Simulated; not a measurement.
The cell is a 14-atom cell of Al2ZnS4 (Fd-3m) from a materials database; cell and atoms were relaxed with r2SCAN. Space group Fd-3m (No. 227), cubic; a = 10.016 Å in the conventional setting, 17.94 Å³ an atom. Around Al lie 6 S at 2.41 Å; around Zn lie 4 S at 2.33 Å; around S lie 1 Zn at 2.33 Å and 3 Al at 2.41 Å.

```xyz
14
Lattice="0.0000 5.0079 5.0079 5.0079 0.0000 5.0079 5.0079 5.0079 0.0000" Properties=species:S:1:pos:R:3 pbc="T T T"
Al    3.7560    3.7560    1.2520
Al    3.7560    1.2520    3.7560
Al    1.2520    1.2520    1.2520
Al    1.2520    3.7560    3.7560
Zn    7.5119    7.5119    7.5119
Zn    5.0079    5.0079    5.0079
S     8.8572    6.1666    6.1666
S     3.6627    3.6627    3.6627
S     8.8572    8.8572    8.8572
S     3.6627    6.3532    6.3532
S     6.3532    3.6627    6.3532
S     6.3532    6.3532    3.6627
S     6.1666    8.8572    6.1666
S     6.1666    6.1666    8.8572
```

3 runs of the program on this cell differ in the functional (and in the settings that go with it). Levels are in eV from each run's valence top; v1 is the last filled band, c1 the first empty one.

Run A, mean stress 0.0 GPa (compression positive):
```tsv
point	v4	v3	v2	v1	c1	c2
Γ	-0.44	-0.02	-0.02	-0.02	2.92	2.92
X	-0.63	-0.63	-0.47	-0.47	4.95	4.95
U	-1.10	-0.89	-0.71	-0.20	4.57	5.17
```

Run B, mean stress -0.1 GPa (compression positive):
```tsv
point	v4	v3	v2	v1	c1	c2
Γ	-0.45	-0.03	-0.03	-0.03	4.14	4.14
X	-0.64	-0.64	-0.48	-0.48	6.25	6.25
U	-1.18	-0.92	-0.74	-0.20	5.87	6.52
```

Run C, mean stress 0.0 GPa (compression positive):
```tsv
point	v4	v3	v2	v1	c1	c2
Γ	-0.44	-0.03	-0.03	-0.03	3.43	3.43
X	-0.64	-0.64	-0.47	-0.47	5.53	5.53
U	-1.16	-0.90	-0.73	-0.20	5.15	5.78
```

**Question.** Match the runs to r2SCAN, HSE06, PBE0.

**Answer.** A is r2SCAN, B is PBE0, C is HSE06. In order of the gap: r2SCAN 2.92, HSE06 3.43, PBE0 4.14 eV.

No spin polarisation and no zero-point or thermal motion.

The program warns that its thresholds are loose for a hybrid's stress.

Wall time of the runs with 14 atoms in the input: PBE band structure, 9.2 s; PBE relaxation, 10 s; r2SCAN single point, 10 s; r2SCAN relaxation, 24 s; PBE0 single point, 1.8 min; HSE06 single point, 2.5 min. They ran on one NVIDIA H100 GPU, with 2 threads of AMD EPYC 7R13 (Zen 3). The times give a sense of scale, and aren't a controlled comparison. The hosts were shared, and the program was a development build.
